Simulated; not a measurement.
# YGeAu: computed DOS

```yaml
crystal:
  lattice:
    - [4.41000, 0.00000, 0.00000]
    - [-2.20500, 3.81917, 0.00000]
    - [0.00000, 0.00000, 7.30860]
  atoms:
    - { symbol: Y, position: [0.00000, 0.00000, 0.03410] }
    - { symbol: Y, position: [0.00000, 0.00000, 0.53410] }
    - { symbol: Ge, position: [0.33333, 0.66667, 0.82500] }
    - { symbol: Ge, position: [0.66667, 0.33333, 0.32500] }
    - { symbol: Au, position: [0.33333, 0.66667, 0.25000] }
    - { symbol: Au, position: [0.66667, 0.33333, 0.75000] }
```

The conventional cell has a = 4.410 Å, b = 4.410 Å, c = 7.309 Å, α = 90.00°, β = 90.00°, γ = 120.00°. Around Y (atom 1) lie 6 Ge at 2.97 to 3.32 Å and 6 Au at 3.00 to 3.29 Å. Around Ge (atom 3) lie 3 Au at 2.60 Å and 3 Y at 2.97 Å. Au (atom 5) is surrounded by 3 Ge at 2.60 Å.

The cell is COD entry 1510171, as deposited and not checked against the literature; nothing was relaxed.

Spin–orbit coupling is left out, though it moves levels of the heavy atoms by tenths of an eV or more.

The calculation used DFT, PBE, all-electron LAPW, scalar-relativistic.

Numerical set-up: a Γ-centred 7×7×4 k mesh, Fermi–Dirac smearing of 0.05 eV, basis error target 1 meV/atom, no spin polarisation.

States per eV and cell, averaged over 0.4 eV, from -9.8 to 5.6 eV, with energies (bin centres) from the Fermi level; empty bins are left out. The partial columns, the largest 5 alone, are projections on Löwdin-orthogonalised atomic shells (those that the program's projection atoms carry: the occupied ones and, for some elements, an empty d or f shell; other empty shells have no column), summed over atoms of an element. Weights on diffuse s and p shells depend on that basis and aren't pure angular character.

| E (eV) | total | Au 5d | Y 4d | Ge 4p | Ge 4s | Au 6s |
| --- | --- | --- | --- | --- | --- | --- |
| -9.7 | 6.32 | 0.85 | 0.79 | 0.06 | 3.79 | 0.47 |
| -9.3 | 0.73 | 0.12 | 0.11 | 0.00 | 0.47 | 0.02 |
| -6.5 | 7.97 | 4.16 | 0.59 | 1.86 | 0.09 | 0.76 |
| -6.1 | 7.21 | 5.17 | 0.39 | 1.15 | 0.01 | 0.34 |
| -5.7 | 15.93 | 13.29 | 0.68 | 1.43 | 0.03 | 0.23 |
| -5.3 | 14.43 | 13.32 | 0.44 | 0.21 | 0.03 | 0.26 |
| -4.9 | 5.64 | 4.33 | 0.39 | 0.26 | 0.10 | 0.43 |
| -4.5 | 3.82 | 2.23 | 0.42 | 0.39 | 0.39 | 0.22 |
| -4.1 | 1.99 | 0.81 | 0.33 | 0.32 | 0.22 | 0.20 |
| -3.7 | 1.21 | 0.35 | 0.23 | 0.29 | 0.12 | 0.13 |
| -3.3 | 1.18 | 0.27 | 0.21 | 0.40 | 0.09 | 0.09 |
| -2.9 | 2.18 | 0.37 | 0.39 | 0.95 | 0.12 | 0.11 |
| -2.5 | 4.32 | 0.52 | 1.04 | 2.12 | 0.13 | 0.10 |
| -2.1 | 2.43 | 0.28 | 0.65 | 1.20 | 0.06 | 0.05 |
| -1.7 | 5.49 | 0.61 | 1.67 | 2.72 | 0.07 | 0.07 |
| -1.3 | 3.68 | 0.43 | 1.36 | 1.60 | 0.05 | 0.04 |
| -0.9 | 1.54 | 0.19 | 0.64 | 0.59 | 0.02 | 0.02 |
| -0.5 | 0.78 | 0.10 | 0.37 | 0.26 | 0.01 | 0.01 |
| -0.1 | 0.26 | 0.03 | 0.12 | 0.06 | 0.01 | 0.01 |
| 0.3 | 4.95 | 0.34 | 3.32 | 0.57 | 0.09 | 0.14 |
| 0.7 | 4.41 | 0.25 | 2.87 | 0.46 | 0.15 | 0.20 |
| 1.1 | 1.11 | 0.07 | 0.73 | 0.10 | 0.07 | 0.06 |
| 1.5 | 4.12 | 0.17 | 2.70 | 0.53 | 0.18 | 0.20 |
| 1.9 | 6.13 | 0.21 | 3.79 | 0.76 | 0.35 | 0.34 |
| 2.3 | 5.88 | 0.16 | 4.02 | 0.50 | 0.24 | 0.24 |
| 2.7 | 4.68 | 0.15 | 2.84 | 0.52 | 0.24 | 0.24 |
| 3.1 | 5.41 | 0.17 | 3.32 | 0.57 | 0.32 | 0.25 |
| 3.5 | 4.99 | 0.13 | 3.09 | 0.65 | 0.33 | 0.16 |
| 3.9 | 3.69 | 0.08 | 2.00 | 0.65 | 0.18 | 0.16 |
| 4.3 | 4.24 | 0.08 | 2.04 | 0.94 | 0.10 | 0.25 |
| 4.7 | 4.80 | 0.08 | 2.11 | 1.04 | 0.10 | 0.42 |
| 5.1 | 3.33 | 0.05 | 1.12 | 0.63 | 0.06 | 0.33 |
| 5.5 | 2.91 | 0.03 | 0.73 | 0.48 | 0.04 | 0.29 |

Q: Which of the resolved shells contributes most within 0.3 eV of the Fermi level?

A: Y 4d, with 65 % of all states there; Ge 4p follows with 14 %.

Q: Where is the centre of the filled Au 5d states between -14 eV and the top of the filled states?

A: -5.42 eV from the Fermi level.

Cost: the run behind this (6 atoms in its input) took 3.8 min (wall time) on 2 threads (processor not recorded). The program was a development build.
